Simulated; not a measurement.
# KSbS2: energy from the work of forces and stress

```
K Sb S
1.0
     4.43184   -4.60208    0.00000
     4.43184    4.60208    0.00000
    -3.66601    0.00000    5.85873
K Sb S
2 2 4
Direct
  0.85681 0.14319 0.75000
  0.14319 0.85681 0.25000
  0.59129 0.40871 0.25000
  0.40871 0.59129 0.75000
  0.22298 0.37090 0.27795
  0.62910 0.77702 0.22205
  0.37090 0.22298 0.77795
  0.77702 0.62910 0.72205
```

Theory: DFT PBE, scalar-relativistic, plane waves, PAW.

Settings: cutoff 420 eV, Γ-centred mesh 6×6×6 on the computed 8-atom cell, Gaussian smearing of 0.02 eV; no spin polarisation.

At the start the stress (GPa, compression positive, xx yy zz yz xz xy) is 1.25 1.00 0.96 0.00 -0.02 0.00 and the forces (eV/Å) are K1 (0.00, -0.01, 0.00); K2 (0.00, 0.01, 0.00); Sb3 (0.00, -0.16, 0.00); Sb4 (0.00, 0.16, 0.00); S5 (-0.16, 0.12, -0.03); S6 (0.16, 0.12, 0.03); S7 (-0.16, -0.12, -0.03); S8 (0.16, -0.12, 0.03). Each variant moves atoms by u and then strains the cell by ε, so an atom ends at (r + u)(1 + ε); shears are tensor components, each standing twice in ε. The starting volume is 238.99 Å³.

Variant 1: strain (xx yy zz yz xz xy, %) 3.13 2.13 1.70 -0.52 -2.00 0.40, moves (Å) K1 (-0.068, 0.046, 0.043); K2 (0.040, 0.027, -0.024); Sb3 (0.071, 0.030, 0.034); Sb4 (-0.034, -0.033, -0.084); S5 (0.055, -0.168, 0.045); S6 (0.025, 0.035, 0.034); S7 (-0.039, -0.003, -0.081); S8 (-0.049, 0.066, 0.033). There the stress is -0.23 0.11 -1.28 0.03 0.70 -1.25 GPa and the forces (eV/Å) are K1 (0.07, -0.04, -0.02); K2 (-0.09, -0.08, -0.01); Sb3 (0.70, -0.14, -0.11); Sb4 (-0.48, -0.07, 0.28); S5 (-0.54, 0.66, -0.29); S6 (-0.31, -0.15, -0.13); S7 (0.27, 0.20, 0.34); S8 (0.37, -0.38, -0.06).

Variant 2: strain (xx yy zz yz xz xy, %) 5.15 4.92 3.54 0.00 -0.15 0.00, moves (Å) K1 (0.000, -0.021, 0.000); K2 (0.000, -0.008, 0.000); Sb4 (0.000, 0.037, 0.000); S5 (-0.041, -0.009, -0.033); S6 (0.041, -0.009, 0.033); S7 (-0.005, 0.005, -0.103); S8 (0.005, 0.005, 0.103). There the stress is -4.69 -3.28 -3.71 0.00 -0.29 0.00 GPa and the forces (eV/Å) are K1 (0.00, 0.05, 0.00); K2 (0.00, -0.05, 0.00); Sb3 (0.00, 1.44, 0.00); Sb4 (0.00, -1.59, 0.00); S5 (0.90, -0.48, 0.39); S6 (-0.90, -0.48, -0.39); S7 (0.75, 0.55, 0.65); S8 (-0.75, 0.55, -0.65).

Variant 3: strain (xx yy zz yz xz xy, %) -1.99 -3.23 -3.75 0.00 -0.74 0.00, moves (Å) Sb3 (0.000, 0.029, 0.000); Sb4 (0.000, -0.029, 0.000); S5 (0.000, 0.034, 0.014); S6 (0.000, 0.034, -0.014); S7 (0.000, -0.034, 0.014); S8 (0.000, -0.034, -0.014). There the stress is 5.48 4.54 7.80 0.00 0.15 0.00 GPa and the forces (eV/Å) are K1 (0.00, -0.11, 0.00); K2 (0.00, 0.11, 0.00); Sb3 (0.00, -1.31, 0.00); Sb4 (0.00, 1.31, 0.00); S5 (-0.70, 0.39, -0.57); S6 (0.70, 0.39, 0.57); S7 (-0.70, -0.39, -0.57); S8 (0.70, -0.39, 0.57).

Variant 4: strain (xx yy zz yz xz xy, %) 5.95 -2.21 -0.64 6.00 -4.08 -1.73, moves (Å) K1 (-0.004, -0.143, 0.008); K2 (0.004, 0.143, -0.008); Sb3 (0.066, 0.036, -0.056); Sb4 (-0.066, -0.036, 0.056); S5 (-0.083, 0.071, 0.128); S6 (-0.051, 0.059, 0.162); S7 (0.051, -0.059, -0.162); S8 (0.083, -0.071, -0.128). There the stress is -1.62 -0.46 1.95 -2.23 0.86 2.59 GPa and the forces (eV/Å) are K1 (0.14, 0.16, 0.17); K2 (-0.14, -0.16, -0.17); Sb3 (-1.20, 0.16, 1.07); Sb4 (1.20, -0.16, -1.07); S5 (0.72, -0.20, -0.78); S6 (0.25, 0.04, -0.61); S7 (-0.25, -0.04, 0.61); S8 (-0.72, 0.20, 0.78).

**Question.** Estimate each change of free energy from forces and stresses by the trapezoid rule along the path (r + tu)(1 + tε), t from 0 to 1, and compare with the computed change.

**Answer.** The derivative of the energy along the path is −F·u(1 + tε) for the atoms and −V σ(1 + tε)⁻¹ : ε for the cell, with F, σ and V taken at t (σ positive in compression; 1 eV/Å³ = 160.2 GPa). Averaging t = 0 and t = 1 gives, in meV per atom:
| variant | work on atoms | work on cell | sum | computed |
| --- | --- | --- | --- | --- |
| 1 | 17.0 | -1.1 | 16.0 | 17.3 |
| 2 | 17.0 | 40.5 | 57.5 | 65.2 |
| 3 | 2.9 | 57.2 | 60.1 | 57.7 |
| 4 | 56.1 | 44.5 | 100.6 | 118.1 |

The rule is exact for a quadratic energy surface and overshoots a term ct³ by c/2, so the difference between the last two columns measures the net anharmonic part along the path (terms of opposite sign can cancel, and the finite basis adds a little): 4 to 15 % here.

Cost: 5 runs of about 5.9 core-minutes in all, on Arm Neoverse V2 (shared hosts).